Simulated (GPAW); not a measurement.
**MnAu in GPAW: the effect of functional**

Crystal: MnAu.

```
Au Mn
1.0
     3.18872    0.00000    0.00000
     0.00000    3.18872    0.00000
     0.00000    0.00000    3.30986
Au Mn
1 1
Direct
  0.00000 0.00000 0.00000
  0.50000 0.50000 0.50000
```

The cell comes from a database or a generator and needn't be the stable form of this composition.

Alike in all runs:

- Program: GPAW 26.7.0
- Task: hyperfine couplings
- Cutoff: 510 eV
- Basis: pw
- k mesh: 8 × 8 × 8
- Occupations: fermi-dirac, width 0.05 eV
- Spin: collinear spin, ferromagnetic start
- Starting moments: [0.0, 4.0] μB

| functional | potentials or basis | pressure (GPa) | moment (μB) |
| --- | --- | --- | --- |
| LDA | the program's PAW data sets (release 1.2.1) made for this functional | -12.5 | 3.99 |
| PBEsol | PAW data sets generated in the run's folder for this functional | -7.2 | 4.08 |
| PBE | GPAW PAW data sets (gpaw-data 1.2.1) | ? | ? |
| RPBE | the program's PAW data sets (release 1.2.1) made for this functional | 2.9 | 4.12 |
| AM05 | PAW data sets generated in the run's folder for this functional | -7.3 | 4.10 |
| WC | PAW data sets generated in the run's folder for this functional | -6.6 | 4.07 |
| revPBE | the program's PAW data sets (release 1.2.1) made for this functional | 1.9 | 4.11 |
| BLYP | PAW data sets generated in the run's folder for this functional | 5.2 | 3.99 |

What does the run with functional PBE give?

Pressure -1.2 GPa; moment 4.08 μB.

Caveats: with these Cu and Au data sets, volumes or pressures lay over 1.5 % or 2 GPa off other programs in two to four cells of ten; the cutoff is short for stress and forces, so pressures can be off by a GPa or more; the dipolar part lacks the spin inside other atoms' spheres.

Run times: 8 timed runs behind this (inputs of 2 atoms) took 64 to 73 s of wall time each (median 68 s), on one thread of Arm Neoverse V2. The hosts were shared with other jobs.
